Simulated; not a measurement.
**Sc3Nb: what symmetry allows forces and stress to be**

```
CELL_PARAMETERS angstrom
-2.22954 2.22954 4.45505
2.22954 -2.22954 4.45505
2.22954 2.22954 -4.45505
ATOMIC_POSITIONS crystal
Sc 0.75000 0.26009 0.51009
Sc 0.25000 0.75000 0.50000
Sc 0.50000 0.50000 0.00000
Nb 0.00000 0.00000 0.00000
```

Computed with DFT PBE, scalar-relativistic, plane waves, PAW.

Cutoff 420 eV; k points 12×12×12 on the computed 4-atom cell (Γ-centred); Gaussian smearing, width 0.10 eV; no spin polarisation.

This distorted cell has space group Cm, with 2 operations.

**Question.** Without a calculation: in which directions can each atom feel a force?

**Answer.** A force must be left unchanged by every operation that keeps its atom in place, so it lies in the space that those operations leave fixed. Atoms that the group maps onto each other feel forces of one size.
| atom | site symmetry | operations at the site | equivalent to atom | allowed force (Cartesian) |
| --- | --- | --- | --- | --- |
| Sc1 | m | 2 | 1 | in the plane normal to (0.00, 1.00, 0.00) |
| Sc2 | m | 2 | 2 | in the plane normal to (0.00, 1.00, 0.00) |
| Sc3 | m | 2 | 3 | in the plane normal to (0.00, 1.00, 0.00) |
| Nb4 | m | 2 | 4 | in the plane normal to (0.00, 1.00, 0.00) |

That leaves 8 independent force components of 12, tied by 2 conditions that the forces sum to zero, so 6 remain. A relaxation in this cell that keeps the symmetry moves the atoms in these directions alone.

**Question.** And the stress tensor?

**Answer.** It must be invariant under the point group, which leaves 4 independent components: yz, xy vanish.

**Question.** Do the computed values obey this?

**Answer.** Yes. Forces (eV/Å):
```
Sc1 -0.297  0.000 -0.001
Sc2  0.140  0.000  0.000
Sc3  0.084  0.000 -0.004
Nb4  0.073  0.000  0.005
```

Stress (GPa, compression positive, xx yy zz yz xz xy): -0.30 -0.30 -0.26 0.00 -0.27 0.00. The program imposes the same operations on density, forces and stress, so this confirms the analysis and is no independent test of the calculation.

Run time: the PBE single point behind this (4 atoms in its input) took 51 s of wall time on one thread (processor not recorded). The program was a development build.
